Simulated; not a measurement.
# CuO (Tenorite) (C2/c): further runs

The runs below take CuO (Tenorite) through band structure, single point, equation of state, with r2SCAN+U, PBE.

Everything below comes from runs of the program. Logs are shortened: lines on timing, memory, paths and dates and some standing lists are left out, and cuts for length are marked.

## 1. Starting point

The structure is monoclinic, space group C2/c (No. 15). Conventional cell: a = 4.684 Å, b = 3.423 Å, c = 5.129 Å, α = 90.00°, β = 99.54°, γ = 90.00°. Cu (site symmetry -1) has 4 O at 1.95 to 1.96 Å as nearest neighbours. Around O (site symmetry 2) lie 4 Cu at 1.95 to 1.96 Å.

## 2. Band structure, r2SCAN+U

Contents of input.yaml:

```yaml
crystal:
  lattice:
    - [2.34185, -1.7113, 0.0]
    - [2.34185, 1.7113, 0.0]
    - [-0.8500274268, 0.0, 5.0578693947]
  atoms:
    - { symbol: Cu, position: [0.5, 0.0, 0.5] }
    - { symbol: Cu, position: [0.0, 0.5, 0.0] }
    - { symbol: O, position: [0.4184, 0.5816, 0.75] }
    - { symbol: O, position: [0.5816, 0.4184, 0.25] }
hamiltonian:
  xc: r2scan
  pseudopotentials: { kind: paw }
  hubbard: { sites: [{ species: Cu, l: d, u_eff: 5.3 }] }
kpoints:
  mp_grid: { grid: [10, 10, 5] }
  band_path:
    path:
      - [[0.0, 0.0, 0.0], [-0.5, -0.5, 0.0], [-0.5247847702, -0.5247847702, 0.3275098836], [-0.5, -0.5, 0.5], [-0.6335075857, -0.3664924143, 0.5]]
      - [[-0.3664924143, 0.3664924143, 0.5], [0.0, 0.0, 0.5], [-0.4752152298, -0.4752152298, 0.6724901164]]
      - [[-0.5, -0.5, 0.0], [-0.612731633, -0.387268367, 0.0]]
      - [[-0.387268367, 0.387268367, 0.0], [0.0, 0.0, 0.0], [-0.5, 0.0, 0.0]]
      - [[-0.5, 0.0, 0.5], [0.0, 0.0, 0.0]]
    npoints: 14
scf:
  occupations: { method: fermi_dirac, width: 0.05 }
  n_extra_bands: 10
output:
  forces: true
  stress: true
  eigenvalues: true
  fatbands: true
  write_density: true
  write_potential: true
  elf: true
  volumetric_format: npy
```

Potentials or basis: built-in PAW.

On the command line:

```sh
$ dft run input.yaml --threads 2 --pin off --max-ram 5120MiB --backend cpu --events-out ev --progress --plain --runs-dir out
```

Standard output:

```text
Warning: RAYON_NUM_THREADS=2 ignored (pool sized by the plan → 2); use --threads N
Cu: projections on atomic orbitals take those of the free atom [Ne] 3s2 3p6 3d10 4s1, of charge +0.00 (hamiltonian.pseudopotentials.projection_atoms); the dataset's partial waves leave at most 2.0e-6 of an orbital's norm unspanned inside its sphere
O: projections on atomic orbitals take those of the free atom [He] 2s2 2p4, of charge +0.00 (hamiltonian.pseudopotentials.projection_atoms); the dataset's partial waves leave at most 1.9e-8 of an orbital's norm unspanned inside its sphere
scf.n_extra_bands = 10 over 25 filled bands (N_el = 50.0): the run solves 35 bands
Engine: dft, aarch64-unknown-linux-gnu
Pseudopotentials: kind: paw
Pseudopotential: Cu, paw, valence charge 19, recommended cutoff 500 eV (meta_gga), Cu.paw
Pseudopotential: O, paw, valence charge 6, recommended cutoff 500 eV (meta_gga), O.paw
Functional definition: r2SCAN
  parameter k0 = 0.174
  parameter k1 = 0.065
  parameter a1 = 4.9479
  exchange = r2scan_x(k0 = k0, k1 = k1, a1 = a1)
  correlation = r2scan_c
Crystal: 4 atoms, lattice volume = 40.540 Å³
Basis set: ecut = 500 eV, 1031 PW (Γ), exchange–correlation on 96×96×160 points (64 copies of the dense FFT grid, shifted against one another)
Bands: 35, of which v1, the nominal top of the filled ones, is band 25 counted from 1 (24 counted from 0)
Symmetry: 4 space group operations
Space group: C2/c (ITA 15), of the structure as read, at distance tolerance 3.4e-5 Å
k-points: 141 of 500
Non-local potential: Cu, projectors of the file, l = 0: 3, l = 1: 2, l = 2: 3, l = 3: 1
Non-local potential: O, projectors of the file, l = 0: 2, l = 1: 2, l = 2: 1
PAW form: soft (Blöchl's): semilocal exchange-correlation on the pseudo side does not see the compensation charge
PAW frozen core: Cu, regenerated for the run's functional (the file was generated under x = pbe(κ = 0.804, μ = 0.2195149727645171), c = pbe(β = 0.06672455060314922))
PAW frozen core: O, regenerated for the run's functional (the file was generated under x = pbe(κ = 0.804, μ = 0.2195149727645171), c = pbe(β = 0.06672455060314922))
PAW one-centre angular grid: Cu, 590 points (default); XC on 160 Gauss nodes
PAW one-centre angular grid: O, 302 points (default); XC on 160 Gauss nodes
Initial density: superposition of atomic densities (chi_scale 0.1, normalization cell, long waves of neutral atoms under a Hubbard term (reshape's long-wave potential 0.00 eV rms, cloud 1.98 Å wide))
Initial wavefunctions: pseudopotential atomic-orbital guess
Functional: x = r2scan, c = r2scan; τ floored in thin density (d = 2e-4 eV/Å³)
SCF iter   1: F=—  HF=-14394.572812 eV  |F-HF|=—  |Δ(HF+E_count)|=         —  Δρ=9.86e-2  dr2=2.55e0  dr2_τ=1.10e-2  ethr=3.10e-3  ⟨swp⟩=5.1  Hψ=18332  notcnv=0  defer=58
preconditioner: auto → Kerker (q_TF=auto, 2.825 Å⁻¹)  [metal: Δε(μ)=0.012 eV  Ē_g=18.301 eV  σ=0.050 eV  W_gap=0.06  n_scr=20 (ndim 8)  ℏωp=34.0 eV  f_vac=0.000  D(μ)=1.78/eV (n_scr^D=20)]
SCF iter   2: F=—  HF=-14394.629403 eV  |F-HF|=—  |Δ(HF+E_count)|=   5.66e-2  Δρ=6.54e-2  dr2=7.61e-1  dr2_τ=7.69e-2  ethr=3.10e-3  ⟨swp⟩=2.4  Hψ=9295  notcnv=0  defer=457
SCF iter   3: F=—  HF=-14394.620861 eV  |F-HF|=—  |Δ(HF+E_count)|=   8.54e-3  Δρ=2.55e-2  dr2=8.04e-2  dr2_τ=5.87e-3  ethr=1.52e-3  ⟨swp⟩=2.0  Hψ=8877  notcnv=0  defer=457
SCF iter   4: F=—  HF=-14394.824086 eV  |F-HF|=—  |Δ(HF+E_count)|=   2.03e-1  Δρ=2.03e-2  dr2=7.47e-2  dr2_τ=2.30e-3  ethr=1.61e-4  ⟨swp⟩=2.0  Hψ=7828  notcnv=0  defer=457
SCF iter   5: F=—  HF=-14394.854779 eV  |F-HF|=—  |Δ(HF+E_count)|=   3.07e-2  Δρ=2.46e-3  dr2=2.57e-3  dr2_τ=5.53e-4  ethr=1.49e-4  ⟨swp⟩=2.0  Hψ=8584  notcnv=0  defer=457
SCF iter   6: F=—  HF=-14394.855343 eV  |F-HF|=—  |Δ(HF+E_count)|=   5.65e-4  Δρ=1.57e-3  dr2=3.97e-4  dr2_τ=4.21e-5  ethr=5.14e-6  ⟨swp⟩=2.0  Hψ=7112  notcnv=0  defer=457
SCF iter   7: F=—  HF=-14394.855707 eV  |F-HF|=—  |Δ(HF+E_count)|=   3.64e-4  Δρ=4.52e-4  dr2=3.95e-5  dr2_τ=3.60e-6  ethr=7.94e-7  ⟨swp⟩=2.0  Hψ=8013  notcnv=0  defer=457
SCF iter   8: F=—  HF=-14394.855729 eV  |F-HF|=—  |Δ(HF+E_count)|=   2.25e-5  Δρ=9.03e-5  dr2=3.42e-6  dr2_τ=1.72e-7  ethr=7.90e-8  ⟨swp⟩=2.0  Hψ=6578  notcnv=0  defer=457
SCF iter   9: F=—  HF=-14394.855731 eV  |F-HF|=—  |Δ(HF+E_count)|=   1.05e-6  Δρ=2.59e-5  dr2=2.05e-7  dr2_τ=1.26e-8  ethr=6.85e-9  ⟨swp⟩=2.0  Hψ=6733  notcnv=0  defer=457
SCF iter  10: F=-14394.855731 eV  HF=-14394.855731 eV  |F-HF|=4.62e-10  |Δ(HF+E_count)|=   2.71e-8  Δρ=4.78e-6  dr2=7.96e-9  dr2_τ=1.89e-10  ethr=2.00e-10  ⟨swp⟩=11.2  Hψ=31215  notcnv=0
SCF 1 converged in 10 iterations: F = -14394.855731 eV  dr2 = 7.96e-9
NSCF: frozen V_eff on 145 k-points
SCF converged after 10 iterations
Free energy (F): -14394.855731 eV
Harris-Foulkes:  -14394.855731 eV  (|F-HF|=4.62e-10)
Internal energy: -14394.839249 eV  (E = F + TS)
E sigma→0 (E₀):  -14394.847490 eV
Entropy (-TS):   -0.016481 eV (-4.120 meV/atom)
Fermi energy:    11.432218 eV
--- Per-component energies (eV) ---
  E_band       = -950.721804
  E_kinetic    = 945.703983
  E_local      = -9708.787082  (includes V_loc(G=0)·N_el)
  E_nonlocal   = 898.864312
  E_hartree    = 4225.730591
  E_xc         = -310.771962
  E_vxc        = -454.248388  (∫ρ·V_xc dr)
  E_hubbard    = 2.141865  (on-site DFT+U / exact-exchange correction)
  E_vhub       = -46.074297  (the Hubbard potential's part of the band-sum identity)
  E_paw        = -3682.729353  (= ΣΔE_a)
  E_vpaw       = -1067.949641  (= ΣTr[D̂ρ^β])
  E_aug_tail   = 0.002427  (compensation charges beyond the density's cutoff)
  E_vtau       = 30.312396  (kinetic-family band-sum trace: ∫τ·v_τ [+ j·A + Jᵃ·Aᵃ] dr)
  E_ewald      = -6764.327933
  E_core_change = -0.666098  (= ΣΔE_core)
  E_smearing   = -0.016481  (= −TS)
  E_closure    = -0.000000  (closes the sum)
  Σ components = -14394.855731   (vs F -14394.855731, Δ=0.00e0)
--- Forces (eV/Å), atoms counted from 1 ---
  atom   1  Cu    -0.00000000    -0.00000000     0.00000000
  atom   2  Cu     0.00000000     0.00000000    -0.00000000
  atom   3  O     -0.00000000    -0.15646543     0.00000000
  atom   4  O      0.00000000     0.15646543    -0.00000000
  max |Σ_I F_I| component: 1.26e-29 eV/Å
--- Stress (GPa, compression-positive) ---
        1.162137      -0.000000      -0.993297
       -0.000000       1.697560       0.000000
       -0.993288       0.000000       0.269835
  P = ⅓ Tr σ = 1.0432 GPa (10.432 kbar)
--- Band table (eV; the first three rows and the last of 141) ---
  k-point 0: bands = ["-103.9326", "-103.9314", "-59.9016", "-59.9009", "-59.9002", "-59.8906", "-59.5195", "-59.5190", "-9.2935", "-7.9795", "2.9606", "5.4081", "5.6130", "6.5216", "6.7857", "6.9388", "7.0847", "7.4390", "7.5225", "7.7072", "8.4887", "8.5320", "8.5877", "8.9698", "11.6442", "12.4616", "13.8431", "18.5346", "20.6677", "26.0771", "28.4287", "29.0920", "29.4615", "29.8371", "30.9777"]
  k-point 1: bands = ["-103.9323", "-103.9314", "-59.9016", "-59.9010", "-59.8993", "-59.8915", "-59.5195", "-59.5191", "-9.1859", "-8.1277", "3.3117", "5.5202", "5.6712", "6.3058", "6.6663", "6.9014", "7.0988", "7.2364", "7.3953", "7.4729", "8.4740", "8.5877", "8.8076", "8.9755", "11.6186", "12.3050", "14.4046", "17.8915", "21.5693", "26.1027", "27.8883", "27.9863", "29.6274", "30.1010", "31.3752"]
  k-point 2: bands = ["-103.9318", "-103.9314", "-59.9014", "-59.9012", "-59.8969", "-59.8939", "-59.5194", "-59.5192", "-8.8893", "-8.4881", "4.2414", "5.3724", "5.8266", "5.9546", "6.3729", "6.4695", "7.1354", "7.1741", "7.2860", "7.3748", "8.2102", "8.2753", "9.2641", "9.3878", "11.6424", "11.9352", "15.5689", "16.7874", "23.3429", "25.3183", "26.9152", "27.3154", "29.8498", "30.1633", "31.2560"]
  k-point 140: bands = ["-103.9306", "-103.9301", "-59.9159", "-59.9148", "-59.8944", "-59.8929", "-59.5281", "-59.5272", "-7.9721", "-7.9095", "4.2558", "4.9325", "5.0100", "5.3900", "6.0605", "6.1651", "6.8604", "7.1243", "7.4547", "7.4682", "8.4732", "8.7680", "9.0670", "9.4510", "10.6476", "11.4302", "17.1028", "18.3114", "21.2866", "22.0002", "25.4636", "25.6289", "28.4849", "28.6777", "29.0128"]
Occupation matrices written to <dir>
```

Wall time 28 s (2 threads of Arm Neoverse V1, shared host); peak memory 0.67 GiB.

What came out:

| Quantity | Value |
| --- | --- |
| Free energy | -14394.8557 eV |
| Pressure | 1.0 GPa |
| Largest force | 0.156 eV/Å |
| Band gap on the k mesh | none (metal or under the smearing width) |

Forces in eV/Å, atoms in the order of the input:
```
Cu   0.000  0.000  0.000
Cu   0.000  0.000  0.000
O    0.000 -0.156  0.000
O    0.000  0.156  0.000
```

Levels at the corners of the path, in eV from the Fermi level:
```csv
point,band 22,band 23,band 24,band 25,band 26,band 27,band 28,band 29
Γ,-2.90,-2.84,-2.46,0.21,1.03,2.41,7.10,9.24
Y,-3.70,-2.33,-2.14,-1.11,1.19,4.35,8.27,9.63
F,-2.72,-2.48,-1.99,-0.87,0.24,5.26,7.23,9.88
L,-2.78,-2.14,-2.14,-0.43,-0.43,6.25,6.25,10.22
I,-2.88,-2.47,-2.47,-0.34,-0.34,6.88,6.88,10.31
I1,-2.88,-2.47,-2.47,-0.34,-0.34,6.88,6.88,10.31
Z,-3.23,-2.04,-2.04,0.32,0.32,4.75,4.75,12.91
F1,-2.72,-2.48,-1.99,-0.87,0.24,5.26,7.23,9.88
Y,-3.70,-2.33,-2.14,-1.11,1.19,4.35,8.27,9.63
X1,-3.19,-2.40,-2.13,-1.55,1.02,5.83,8.30,8.89
X,-3.19,-2.40,-2.13,-1.55,1.02,5.83,8.30,8.89
Γ,-2.90,-2.84,-2.46,0.21,1.03,2.41,7.10,9.24
N,-2.72,-2.46,-2.03,0.08,0.33,5.92,7.42,7.98
M,-2.92,-2.88,-2.73,-0.23,0.79,6.11,7.61,9.17
Γ,-2.90,-2.84,-2.46,0.21,1.03,2.41,7.10,9.24
```

Eigenvalues of the final occupation matrices:
| site | spin | trace | eigenvalues |
| --- | --- | --- | --- |
| site 1 | 1 | 4.75 | 0.78 0.98 1.00 1.00 1.00 |
| site 2 | 1 | 4.75 | 0.78 0.98 1.00 1.00 1.00 |

Caveat: the run has no spin polarisation; U without spin polarisation on a metal has little footing; the PAW data sets come from PBE, with cores solved anew for the run's functional, which leaves a small shift of forces and pressure.

## 3. Single point, PBE, 9.53 Å³/atom (volume scaled by 0.94)

Contents of input.yaml:

```yaml
crystal:
  lattice:
    - [2.2940437287, -1.6763657078, 0.0]
    - [2.2940437287, 1.6763657078, 0.0]
    - [-0.8326750593, 0.0, 4.9546185987]
  atoms:
    - { symbol: Cu, position: [0.5, 0.0, 0.5] }
    - { symbol: Cu, position: [0.0, 0.5, 0.0] }
    - { symbol: O, position: [0.4184, 0.5816, 0.75] }
    - { symbol: O, position: [0.5816, 0.4184, 0.25] }
hamiltonian:
  xc: pbe
  pseudopotentials: { kind: paw, accuracy: stringent }
kpoints:
  mp_grid: { grid: [10, 10, 5] }
scf:
  occupations: { method: fermi_dirac, width: 0.05 }
output:
  forces: true
  stress: true
  eigenvalues: true
  write_density: true
  write_potential: true
  elf: true
  volumetric_format: npy
```

Potentials or basis: SSSP precision PAW.

On the command line:

```sh
$ dft run input.yaml --threads 2 --pin off --max-ram 5120MiB --backend cpu --events-out ev --progress --plain --runs-dir out
```

Run time: 17 s. Hardware: 2 threads of Arm Neoverse V1, shared host; peak memory 0.88 GiB.

It converged, with:

```
Free energy            : -6930.4213 eV
Pressure               : 19.4 GPa
Largest force          : 0.035 eV/Å
Band gap on the k mesh : none (metal or under the smearing width)
```

Caveat: the run has no spin polarisation; semilocal functionals often make such compounds metallic where correlation or magnetic order opens a gap, which also shifts bond lengths.

## 4. Single point, PBE, 9.73 Å³/atom (volume scaled by 0.96)

Edit input.yaml of step 3 so:

```diff
@@ -2,5 +2,5 @@
   lattice:
-    - [2.2940437287, -1.6763657078, 0.0]
-    - [2.2940437287, 1.6763657078, 0.0]
-    - [-0.8326750593, 0.0, 4.9546185987]
+    - [2.3101994985, -1.6881714891, 0.0]
+    - [2.3101994985, 1.6881714891, 0.0]
+    - [-0.8385391614, 0.0, 4.9895114286]
   atoms:
@@ -21,5 +21 @@
   eigenvalues: true
-  write_density: true
-  write_potential: true
-  elf: true
-  volumetric_format: npy
```

On the command line:

```sh
$ dft run input.yaml --threads 2 --pin off --max-ram 5120MiB --backend cpu --events-out ev --progress --plain --runs-dir out
```

Run time: 13 s. Hardware: 2 threads of Arm Neoverse V1, shared host; peak memory 0.9 GiB.

The run converged. Its results:

```yaml
Free_energy: -6930.5065 eV
Pressure: 14.4 GPa
Largest_force: 0.113 eV/Å
Band_gap_on_the_k_mesh: none (metal or under the smearing width)
```

Caveat: the run has no spin polarisation; semilocal functionals often make such compounds metallic where correlation or magnetic order opens a gap, which also shifts bond lengths.

## 5. Single point, PBE, 9.93 Å³/atom (volume scaled by 0.98)

Edit input.yaml of step 4 so:

```diff
@@ -2,5 +2,5 @@
   lattice:
-    - [2.3101994985, -1.6881714891, 0.0]
-    - [2.3101994985, 1.6881714891, 0.0]
-    - [-0.8385391614, 0.0, 4.9895114286]
+    - [2.3261324123, -1.699814419, 0.0]
+    - [2.3261324123, 1.699814419, 0.0]
+    - [-0.8443223728, 0.0, 5.0239229397]
   atoms:
```

On the command line:

```sh
$ dft run input.yaml --threads 2 --pin off --max-ram 5120MiB --backend cpu --events-out ev --progress --plain --runs-dir out
```

Run time: 13 s. Hardware: 2 threads of Arm Neoverse V1, shared host; peak memory 0.91 GiB.

The run converged. Its results:

| Item | Value |
| --- | --- |
| Free energy | -6930.5677 eV |
| Pressure | 9.9 GPa |
| Largest force | 0.186 eV/Å |
| Band gap on the k mesh | none (metal or under the smearing width) |

Caveat: the run has no spin polarisation; semilocal functionals often make such compounds metallic where correlation or magnetic order opens a gap, which also shifts bond lengths.

## 6. Single point, PBE, 10.13 Å³/atom

Edit input.yaml of step 5 so:

```diff
@@ -2,5 +2,5 @@
   lattice:
-    - [2.3261324123, -1.699814419, 0.0]
-    - [2.3261324123, 1.699814419, 0.0]
-    - [-0.8443223728, 0.0, 5.0239229397]
+    - [2.34185, -1.7113, 0.0]
+    - [2.34185, 1.7113, 0.0]
+    - [-0.8500274268, 0.0, 5.0578693947]
   atoms:
@@ -21 +21,5 @@
   eigenvalues: true
+  write_density: true
+  write_potential: true
+  elf: true
+  volumetric_format: npy
```

Potentials or basis: SSSP precision PAW.

On the command line:

```sh
$ dft run input.yaml --threads 2 --pin off --max-ram 5120MiB --backend cpu --events-out ev --progress --plain --runs-dir out
```

It took 18 s on 2 threads of Arm Neoverse V1, shared host; peak memory 0.9 GiB.

Results (log left out):

- Free energy: -6930.6074 eV
- Pressure: 5.9 GPa
- Largest force: 0.252 eV/Å
- Band gap on the k mesh: none (metal or under the smearing width)

Caveat: the run has no spin polarisation; semilocal functionals often make such compounds metallic where correlation or magnetic order opens a gap, which also shifts bond lengths.

## 7. Single point, PBE, 10.34 Å³/atom (volume scaled by 1.02)

Edit input.yaml of step 6 so:

```diff
@@ -2,5 +2,5 @@
   lattice:
-    - [2.34185, -1.7113, 0.0]
-    - [2.34185, 1.7113, 0.0]
-    - [-0.8500274268, 0.0, 5.0578693947]
+    - [2.3573593924, -1.7226334429, 0.0]
+    - [2.3573593924, 1.7226334429, 0.0]
+    - [-0.8556569116, 0.0, 5.0913661947]
   atoms:
```

On the command line:

```sh
$ dft run input.yaml --threads 2 --pin off --max-ram 5120MiB --backend cpu --events-out ev --progress --plain --runs-dir out
```

Wall time 18 s (2 threads of Arm Neoverse V1, shared host); peak memory 0.92 GiB.

It converged, with:

* Free energy: -6930.6280 eV
* Pressure: 2.3 GPa
* Largest force: 0.312 eV/Å
* Band gap on the k mesh: none (metal or under the smearing width)

Caveat: the run has no spin polarisation; semilocal functionals often make such compounds metallic where correlation or magnetic order opens a gap, which also shifts bond lengths.

## 8. Single point, PBE, 10.54 Å³/atom (volume scaled by 1.04)

Edit input.yaml of step 7 so:

```diff
@@ -2,5 +2,5 @@
   lattice:
-    - [2.3573593924, -1.7226334429, 0.0]
-    - [2.3573593924, 1.7226334429, 0.0]
-    - [-0.8556569116, 0.0, 5.0913661947]
+    - [2.3726673498, -1.7338196878, 0.0]
+    - [2.3726673498, 1.7338196878, 0.0]
+    - [-0.861213281, 0.0, 5.1244279405]
   atoms:
```

On the command line:

```sh
$ dft run input.yaml --threads 2 --pin off --max-ram 5120MiB --backend cpu --events-out ev --progress --plain --runs-dir out
```

Wall time 18 s (2 threads of Arm Neoverse V1, shared host); peak memory 0.92 GiB.

The run converged. Its results:

```
Free energy            : -6930.6314 eV
Pressure               : -0.9 GPa
Largest force          : 0.368 eV/Å
Band gap on the k mesh : none (metal or under the smearing width)
```

Caveat: the run has no spin polarisation; semilocal functionals often make such compounds metallic where correlation or magnetic order opens a gap, which also shifts bond lengths.

## 9. Single point, PBE, 10.74 Å³/atom (volume scaled by 1.06)

Edit input.yaml of step 8 so:

```diff
@@ -2,5 +2,5 @@
   lattice:
-    - [2.3726673498, -1.7338196878, 0.0]
-    - [2.3726673498, 1.7338196878, 0.0]
-    - [-0.861213281, 0.0, 5.1244279405]
+    - [2.3877802882, -1.744863423, 0.0]
+    - [2.3877802882, 1.744863423, 0.0]
+    - [-0.8666988638, 0.0, 5.157068489]
   atoms:
@@ -21,5 +21 @@
   eigenvalues: true
-  write_density: true
-  write_potential: true
-  elf: true
-  volumetric_format: npy
```

Potentials or basis: SSSP precision PAW.

On the command line:

```sh
$ dft run input.yaml --threads 2 --pin off --max-ram 5120MiB --backend cpu --events-out ev --progress --plain --runs-dir out
```

It took 14 s on 2 threads of Arm Neoverse V1, shared host; peak memory 0.94 GiB.

It converged, with:

- Free energy: -6930.6194 eV
- Pressure: -3.8 GPa
- Largest force: 0.419 eV/Å
- Band gap on the k mesh: none (metal or under the smearing width)

Caveat: the run has no spin polarisation; semilocal functionals often make such compounds metallic where correlation or magnetic order opens a gap, which also shifts bond lengths.

## 10. Equation of state, PBE

Potentials or basis: SSSP precision PAW.

No new run: the results of the series are fitted here.

What came out:

```yaml
Equilibrium_volume: 10.48 Å³/atom
Bulk_modulus_at_fixed_shape_and_positions: 162 GPa
Pressure_derivative_of_the_bulk_modulus: 4.7
```

Energy against volume, from the lowest point:
| volume (Å³/atom) | energy (meV/atom) |
| --- | --- |
| 9.527 | 52.52 |
| 9.730 | 31.23 |
| 9.932 | 15.93 |
| 10.135 | 5.99 |
| 10.338 | 0.85 |
| 10.540 | 0.00 |
| 10.743 | 3.00 |

Caveat: the cell was scaled at fixed shape and fractional positions, which overstates the stiffness of a crystal with free parameters, most of all of layers and chains; the run has no spin polarisation.
